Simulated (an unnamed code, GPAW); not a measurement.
## A script for Mg$_{2}$NiH$_{4}$ (GLLB-SC)

These are simulated results from GPAW 26.7.0, not measurements. The cell began as a database structure and was relaxed with r2SCAN in plane waves (unnamed code). It may be hypothetical. All runs are without spin polarisation, and a magnetic state may lie lower.

Space group Imm2 (No. 44), orthorhombic; conventional cell a = 4.499 Å, b = 6.344 Å, c = 4.544 Å, 9.27 Å³ an atom. Mg has 7 H at 2.00–2.27 Å; Ni has 4 H at 1.50–1.53 Å; H has 1 Ni at 1.50 Å and 3 Mg at 2.00–2.27 Å; H has 1 Ni at 1.53 Å and 4 Mg at 2.23–2.27 Å.

GLLB-SC is a model potential. Its fundamental gap is the Kohn-Sham gap plus a derivative discontinuity, which the script evaluates at the band edges among the listed k points. Its total energy isn't variational and serves nothing here.

run.py reads:

```python
import json
from ase import Atoms
from gpaw import GPAW, PW, FermiDirac

atoms = Atoms(['Mg', 'Mg', 'Ni', 'H', 'H', 'H', 'H'],
              cell=[[-2.24969614, 3.17209993, 2.27202342], [2.24969614, -3.17209993, 2.27202342], [2.24969614, 3.17209993, -2.27202342]],
              scaled_positions=[[0.760048385, 0.507685573, 0.252362811], [0.255322762, 0.507685573, 0.747637189], [0.038400029, 0.038400029, 0.0], [0.174699749, 0.947255, 0.227444749], [0.259859412, 1.004428257, 0.744568845], [0.259859412, 0.515290568, 0.255431155], [0.719810251, 0.947255, 0.772555251]],
              pbc=True)
calc = GPAW(mode=PW(400), xc='GLLBSC', kpts={'size': (6, 6, 6), 'gamma': True},
            occupations=FermiDirac(0.02), maxiter=100, legacy_gpaw=True, txt='gpaw.txt')
atoms.calc = calc
res = {'energy': atoms.get_potential_energy(force_consistent=True)}
res['electrons'] = calc.get_number_of_electrons()
res['k'] = calc.get_ibz_k_points().tolist()
res['levels'] = [calc.get_eigenvalues(kpt=i).tolist() for i in range(len(res['k']))]
points = [[0.0, 0.0, 0.0], [0.5, -0.5, 0.5], [0.375746, -0.375746, 0.624254], [-0.375746, 0.375746, 0.375746], [0.378254, 0.378254, -0.378254], [0.621746, -0.378254, 0.378254], [0.0, 0.5, 0.0], [0.25, 0.25, 0.25], [0.5, 0.0, 0.0], [0.127604, -0.127604, -0.127604]]
bands = calc.fixed_density(kpts=points, symmetry='off', nbands=round(res['electrons']) // 2 + 6, convergence={'bands': -2}, txt='bands.txt')
res['points'] = [bands.get_eigenvalues(kpt=i).tolist() for i in range(len(points))]
homo, lumo = bands.get_homo_lumo()
potential = calc.hamiltonian.xc.response.calculate_discontinuity_potential(homo, lumo)
res['discontinuity'] = bands.hamiltonian.xc.response.calculate_discontinuity(potential)
json.dump(res, open('results.json', 'w'))
print('free energy (eV):', round(res['energy'], 5))
```

Command: `python run.py`.

The log gpaw.txt, trimmed, then the last line on the terminal. An iter line gives the energy in eV and the logarithms of the changes of orbitals (plane waves alone) and density (c: converged):

```
___ ___ ___ _ _ _
 |   |   |_  | | | |

 | | | | | . | | | |

 |__ |  _|___|_____|  26.7.0
 |___|_|

Input parameters:
  kpts: {gamma: True,
         size: (6, 6, 6)}
  maxiter: 100
  mode: {ecut: 400.0,
         name: pw}
  occupations: {fixmagmom: False,
                name: fermi-dirac,
                width: 0.02}
  xc: GLLBSC

System changes: positions, numbers, cell, pbc, initial_charges, initial_magmoms

Initialize ...

species:
  Mg:
    name:    Magnesium
    Z:       12.0
    valence: 10
    core:    2
    charge:  0.0  # [|e|]
    compensation charges:
      type: gauss
      rc: 0.33  # [Å]
      lmax: 2
    cutoffs:
      filter: 1.86  # [Å]
      core: 0.54  # [Å]
    projectors
    | kind |    occ | energy [eV] | rcut [Å] |

    |------|--------|-------------|----------|

    |   2s |  2.000 |     -81.998 |    1.090 |

    |   3s |  2.000 |      -6.877 |    1.090 |

    |   2p |  6.000 |     -48.239 |    1.085 |

    |   3p |  0.000 |      -3.605 |    1.085 |

    |    d |        |       0.000 |    1.037 |

    Using partial waves for Mg as LCAO basis

  Ni:
    name:    Nickel
    Z:       28.0
    valence: 16
    core:    12
    charge:  0.0  # [|e|]
    compensation charges:
      type: gauss
      rc: 0.36  # [Å]
      lmax: 2
    cutoffs:
      filter: 2.14  # [Å]
      core: 1.98  # [Å]
    projectors
    | kind |    occ | energy [eV] | rcut [Å] |

    |------|--------|-------------|----------|

    |   4s |  2.000 |      -8.385 |    1.164 |

    |   3p |  6.000 |     -75.452 |    1.207 |

    |   4p |  0.000 |      -3.551 |    1.207 |

    |   3d |  8.000 |     -12.025 |    1.138 |

    |    s |        |      18.826 |    1.164 |

    |    d |        |      15.186 |    1.138 |

    Using partial waves for Ni as LCAO basis

  H:
    name:    Hydrogen
    Z:       1.0
    valence: 1
    core:    0
    charge:  0.0  # [|e|]
    compensation charges:
      type: gauss
      rc: 0.15  # [Å]
      lmax: 2
    cutoffs:
      filter: 0.85  # [Å]
      core: 0.53  # [Å]
    projectors
    | kind |    occ | energy [eV] | rcut [Å] |

    |------|--------|-------------|----------|

    |   1s |  1.000 |     -10.450 |    0.476 |

    |    s |        |      16.761 |    0.476 |

    |    p |        |       0.000 |    0.476 |

    Using partial waves for H as LCAO basis

Reference energy: -52255.176915  # eV

Spin-paired calculation

Convergence criteria:
 Maximum [total energy] change in last 3 cyles: 0.0005 eV / valence electron
 Maximum integral of absolute [dens]ity change: 0.0001 electrons / valence electron
 Maximum integral of absolute [eigenst]ate change: 4e-08 eV^2 / valence electron
 Maximum number of scf [iter]ations: 100
 (Square brackets indicate name in SCF output, whereas a 'c' in
 the SCF output indicates the quantity has converged.)

Symmetries present (total): 4

  ( 1  1  1)  ( 1  0  0)  ( 0  1  0)  ( 0  0 -1)
  ( 0  0 -1)  ( 0  1  0)  ( 1  0  0)  ( 1  1  1)
  ( 0 -1  0)  ( 0  0  1)  (-1 -1 -1)  (-1  0  0)

216 k-points: 6 x 6 x 6 Monkhorst-Pack grid + [1/12,1/12,1/12]
46 k-points in the irreducible part of the Brillouin zone
       k-points in crystal coordinates                weights
   0:     0.00000000    0.00000000    0.00000000          1/216
   1:     0.16666667   -0.16666667   -0.16666667          2/216
   2:     0.16666667   -0.16666667    0.00000000          4/216
   3:     0.16666667   -0.16666667    0.16666667          2/216
   4:     0.16666667    0.00000000   -0.16666667          4/216
   5:     0.16666667    0.00000000    0.00000000          4/216
   6:     0.16666667    0.16666667   -0.16666667          2/216
   7:     0.33333333   -0.33333333   -0.33333333          2/216
   8:     0.33333333   -0.33333333   -0.16666667          4/216
   9:     0.33333333   -0.33333333    0.00000000          4/216
          ...
  45:     0.50000000    0.50000000    0.50000000          1/216

Wave functions: Plane wave expansion
  Cutoff energy: 400.000 eV
  Number of coefficients (min, max): 1164, 1231
  Pulay-stress correction: 0.000000 eV/Ang^3 (de/decut=0.000000)
  Using FFTW library
  ScaLapack parameters: grid=1x1, blocksize=None
  Wavefunction extrapolation:
    Improved wavefunction reuse through dual PAW basis

Occupation numbers: Fermi-Dirac:
  width: 0.0200  # eV

Eigensolver
   Davidson(niter=2)

Densities:
  Coarse grid: 21*21*21 grid
  Fine grid: 42*42*42 grid
  Total Charge: 0.000000

Density mixing:
  Method: separate
  Backend: msr1
  Linear mixing parameter: 0.05
  old densities: 10
  Width of damping distribution: 1.1
  Damping of long wavelength oscillations: 20

Hamiltonian:
  XC and Coulomb potentials evaluated on a 42*42*42 grid
  Using the GLLBSC Exchange-Correlation functional
  External potential:
    NoExternalPotential

XC parameters: GLLBSC functional being used consists of
  -----------------------------------------------------------------------
  | Weight | Module     | Description                                   |

  -----------------------------------------------------------------------
  |  1.000 | SCREENING  | GGA_X_PBE_SOL with 2 nearest neighbor stencil |

  |  1.000 | RESPONSE   | eps=0.0500 eV                                 |

  |  1.000 | XC         | GGA_C_PBE_SOL with 2 nearest neighbor stencil |

  -----------------------------------------------------------------------

Total number of cores used: 1

Number of atoms: 7
Number of atomic orbitals: 32
Number of bands in calculation: 28
Number of valence electrons: 40
Bands to converge: occupied

... initialized

Initializing position-dependent things.

Density initialized from atomic densities
Creating initial wave functions:
  28 bands from LCAO basis set
Positions:
   0 Mg    -0.000000    1.601040    2.306947    ( 0.0000,  0.0000,  0.0000)
   1 Mg     2.249696    1.571060    0.034924    ( 0.0000,  0.0000,  0.0000)
   2 Ni    -0.000000    0.000000    0.174492    ( 0.0000,  0.0000,  0.0000)
   3 H      2.249696   -1.729145    2.032348    ( 0.0000,  0.0000,  0.0000)
   4 H      3.350107   -0.000000    1.180813    ( 0.0000,  0.0000,  0.0000)
   5 H      1.149285   -0.000000    1.180813    ( 0.0000,  0.0000,  0.0000)
   6 H      2.249696    1.729145    2.032348    ( 0.0000,  0.0000,  0.0000)

Unit cell:
           periodic     x           y           z      points  spacing
  1. axis:    yes   -2.249696    3.172100    2.272023    21     0.1759
  2. axis:    yes    2.249696   -3.172100    2.272023    21     0.1522
  3. axis:    yes    2.249696    3.172100   -2.272023    21     0.1748

  Lengths:   4.503936   4.503936   4.503936
  Angles:  120.066735  90.454760 119.409925

Effective grid spacing dv^(1/3) = 0.1913

iter:   1   -33.657305
iter:   2   -36.334120   -0.60  -1.14
iter:   3   -49.516428   +0.02  -1.14
iter:   4   -41.666483   -1.00  -1.06
iter:   5   -30.480786   -0.35  -1.00
iter:   6   -28.492344   -1.42  -1.37
iter:   7   -26.812366   -0.71  -1.23
iter:   8   -27.072768   -1.99  -1.80
iter:   9   -26.765087   -2.73  -1.71
iter:  10   -26.564455   -2.20  -1.82
iter:  11   -26.560582   -2.60  -2.00
iter:  12   -26.583521   -2.60  -1.96
iter:  13   -26.605283   -3.33  -2.58
iter:  14   -26.573621   -4.47  -3.30
iter:  15   -26.556193   -4.58  -3.73
iter:  16   -26.571783c  -5.28  -3.65
iter:  17   -26.576020c  -5.83  -3.49
iter:  18   -26.579271c  -5.89  -3.94
iter:  19   -26.577830c  -6.79  -4.49c
iter:  20   -26.577934c  -7.56c -4.61c

Converged after 20 iterations.

Energy contributions relative to reference atoms: (reference = -52255.176915)

Kinetic:        +47.079198
Potential:      -39.980202
External:        +0.000000
XC:             -33.619766
Entropy (-ST):   -0.000000
Local:           -0.057164
SIC:             +0.000000
--------------------------
Free energy:    -26.577934
Extrapolated:   -26.577934

GLLBSC response reference energy: 3.63335 eV (from HOMO)

Showing only first 2 kpts
 Kpt  Band  Eigenvalues  Occupancy
  0    18      3.31425    2.00000
  0    19      3.52887    2.00000
  0    20      7.61139    0.00000
  0    21      8.06936    0.00000

  1    18      1.89114    2.00000
  1    19      3.63313    2.00000
  1    20      6.78080    0.00000
  1    21      7.55496    0.00000

Fermi level: 3.99738

Gap: 0.714 eV
Transition (v -> c):
  (s=0, k=1, n=19, [0.17, -0.17, -0.17]) -> (s=0, k=45, n=20, [0.50, 0.50, 0.50])
Direct/indirect transitions are different
Direct gap: 2.196 eV
Transition at: (s=0, k=29, n=19, [0.50, 0.00, 0.50])

free energy (eV): -26.57793
```

The gap in the log is over the mesh alone; results.json adds the listed points. GLLB-SC gives a gap of 0.98 eV (0.673 eV Kohn-Sham over the listed points plus 0.312 eV discontinuity). On the same cell, plane-wave PBE (unnamed code, 8×8×8 k points and the special points) gives a gap of 0.35 eV and r2SCAN a gap of 0.59 eV; on shared hosts these took about 20 and 54 core-seconds on the 7-atom cell. Semilocal gaps usually lie below measured ones.
